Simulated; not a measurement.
# How far is PAW off for TePd?

```
Te Pd
1.0
     4.15210    0.02076    0.02076
    -2.05807    3.58544    0.00760
     0.02836    0.02836    5.67190
Te Pd
2 2
Direct
  0.33333 0.66667 0.25000
  0.66667 0.33333 0.75000
  0.00000 0.00000 0.00000
  0.00000 0.00000 0.50000
```

Atoms are numbered in the order listed.

Conventional cell: a = 4.134 Å, b = 4.152 Å, c = 5.672 Å, α = 90.57°, β = 90.21°, γ = 119.57°. Te (atom 1) is surrounded by 6 Pd at 2.77 to 2.81 Å. Around Pd (atom 3) lie 6 Te at 2.78 to 2.80 Å and 2 Pd at 2.84 Å. Pd (atom 4) has 6 Te at 2.77 to 2.81 Å and 2 Pd at 2.84 Å as nearest neighbours.

The cell is COD entry 9008909, as deposited and not checked against the literature; nothing was relaxed. The listed cell was then made from it by scaling, straining or moving an atom.

Spin polarisation is left out, and whether a magnetic state lies lower isn't shown here.

No spin–orbit coupling, which matters for the heavy atoms here.

Methods: DFT, PBEsol, PAW with the program's default frozen-core files, scalar-relativistic; DFT, PBEsol, all-electron PAW with datasets made for the crystal, scalar-relativistic; DFT, PBEsol, all-electron LAPW, scalar-relativistic.

For PAW: a Γ-centred 11×11×7 k mesh, Fermi–Dirac smearing of 0.03 eV, cutoff 420 eV, no spin polarisation; the PAW files were made with PBE, and the program remakes their frozen cores for this functional. The crystal-made all-electron datasets (AE datasets) take a cutoff of 260 eV at this cell. LAPW targets a basis error of 1 meV/atom. The runs share mesh, smearing and spin set-up. Plane-wave (PAW) pressures include the program's estimate of the Pulay term.

Stress and pressure are positive in compression.

The change that made this cell: equal xy, yz and zx engineering shear strains of +1 %.

Spin–orbit coupling is left out, which moves gradients at and beside heavy atoms by some per cent and at worst by a factor of two.

In a metal, gradients converge slowly with the k mesh: the values move by tens of per cent from one mesh to another, at times in sign, so only the comparison on one mesh counts.

```tsv
quantity	PAW	AE datasets	LAPW
pressure (GPa)	-0.75	-0.76	-0.76
stress xx (GPa)	-0.39	-0.40	-0.40
stress zz (GPa)	-1.46	-1.47	-1.47
stress yz (GPa)	-0.19	-0.19	-0.19
stress xz (GPa)	-0.19	-0.19	-0.19
stress xy (GPa)	-0.19	-0.19	-0.19
force on Te1, x (eV/Å)	0.014	0.014	0.014
largest principal field gradient Vzz at Te1 (10²¹ V/m²)	2.36	2.57	–
largest principal field gradient Vzz at Pd3 (10²¹ V/m²)	-2.72	-2.67	–
largest principal field gradient Vzz at Pd4 (10²¹ V/m²)	-2.71	-2.67	–
```

PAW's pressure differs from the LAPW value by about 0.01 GPa or less.

Timing: 3 timed runs behind this (inputs of 4 atoms) needed 55 s to 7.3 min of wall time each, on one thread of AMD EPYC 7R43 (Zen 3). Launch command: `dft run input.yaml --threads 1 --pin off --max-ram 4096MiB --backend cpu --events-out ev --progress --plain --runs-dir out`. The hosts were shared, so the times are rough. The program was a development build.
